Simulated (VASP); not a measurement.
The system is BaO2.

```
Ba O
1.0
    -1.90080    1.90080    3.38930
     1.90080   -1.90080    3.38930
     1.90080    1.90080   -3.38930
Ba O
1 2
Cartesian
  0.0000 0.0000 0.0000
  0.0000 0.0000 4.1302
  0.0000 0.0000 2.6484
```

| Property | Result |
| --- | --- |
| Program | VASP 6.6.1 |
| Task | relaxation of cell and atoms |
| Functional | BEEF-vdW |
| Potentials or basis | VASP PAW PBE potentials, release 64 (Ba_sv, O) |
| Cutoff | 600 eV |
| k mesh | 10 × 10 × 10 |
| Occupations | fermi-dirac, width 0.05 eV |
| Spin | no spin polarisation |

At the start: pressure 6.6 GPa; volume 16.33 Å³/atom.

**Question.** Where does the relaxation end?

**Answer.** Over 10 steps the energy falls by 25.8 meV/atom and the volume is 17.70 Å³/atom (+8.4 %); space group I4/mmm (No. 139, to 0.05 Å).

The path:
```csv
step,energy change (eV),largest force (eV/Å),pressure (GPa),volume (Å³)
1,0.0000,0.4562,6.60,48.98
2,-0.0252,1.2748,-2.38,53.91
3,-0.0592,0.6298,1.04,51.65
4,-0.0743,0.1600,-0.30,53.40
5,-0.0758,0.0317,-0.02,53.00
6,-0.0768,0.0270,-0.06,53.04
7,-0.0774,0.0197,-0.05,53.10
8,-0.0774,0.0190,-0.05,53.10
9,-0.0774,0.0406,0.06,53.06
10,-0.0774,0.0005,0.00,53.09
```

Final structure:
```cif
data_structure
_symmetry_space_group_name_H-M 'P 1'
_symmetry_Int_Tables_number 1
_cell_length_a 4.4648
_cell_length_b 4.4648
_cell_length_c 4.4648
_cell_angle_alpha 128.445
_cell_angle_beta 128.445
_cell_angle_gamma 75.905
_cell_volume 53.09
loop_
_atom_site_label
_atom_site_type_symbol
_atom_site_fract_x
_atom_site_fract_y
_atom_site_fract_z
_atom_site_occupancy
Ba1 Ba 0.00000 0.00000 0.00000 1
O1 O 0.60766 0.60766 0.00000 1
O2 O 0.39234 0.39234 0.00000 1
```

Caveat: the PAW data sets were made with another functional, which shifts forces and pressure a little.

Timing: the BEEF-vdW cell relaxation behind this (3 atoms in its input) took 9.3 min of wall time on one MPI rank of Intel Xeon 6975P-C (Granite Rapids). The command was `mpirun -np 1 vasp_std > vasp.out`. The host was shared, so the time is rough.
